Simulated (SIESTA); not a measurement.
The system is MnPd.

```
Pd Mn
1.0
     2.87700    0.00000    0.00000
     0.00000    2.87700    0.00000
     0.00000    0.00000    3.58500
Pd Mn
1 1
Direct
  0.50000 0.50000 0.50000
  0.00000 0.00000 0.00000
```

Base run:

| Item | Value |
| --- | --- |
| Program | SIESTA 5.4.2 |
| Functional | PBEsol |
| Potentials or basis | PseudoDojo 0.4 standard (PBEsol files) |
| Basis | DZP (energy shift 0.003 Ry; two zetas on semicore shells) |
| Grid cutoff | 800 Ry |
| Energy shift | 0.003 Ry |
| k mesh | 9 × 9 × 8 |
| Occupations | fermi-dirac, width 0.05 eV |
| Spin | collinear spin, ferromagnetic start |
| Starting moments | [0.0, 4.0] μB |

Its results: band gap on the k mesh none (metal or under the smearing width); pressure -3.7 GPa; net moment 4.40 μB per cell; site moments Pd +0.21; Mn +4.20 μB.

Problem. The run is repeated on the same cell with these changes: functional from PBEsol to LDA; potentials or basis from PseudoDojo 0.4 standard (PBEsol files) to PseudoDojo 0.4 standard (LDA files). What comes out?

Solution. Band gap on the k mesh none (metal or under the smearing width); pressure -9.6 GPa; net moment 4.36 μB per cell; site moments Pd +0.26; Mn +4.10 μB.

Caveats: short orbitals over semicore shells can move pressures by several GPa; the basis of atomic orbitals isn't converged, which shifts pressures, moduli and gaps.

Wall times with 2 atoms in the input: LDA single point, 2.1 min; PBEsol single point, 2.5 min. They ran on one thread of Intel Xeon Platinum 8375C (Ice Lake). Launch command: `siesta < MnPd.fdf > MnPd.out 2>&1`. The times give a sense of scale, and aren't a controlled comparison. The hosts were shared with other jobs.
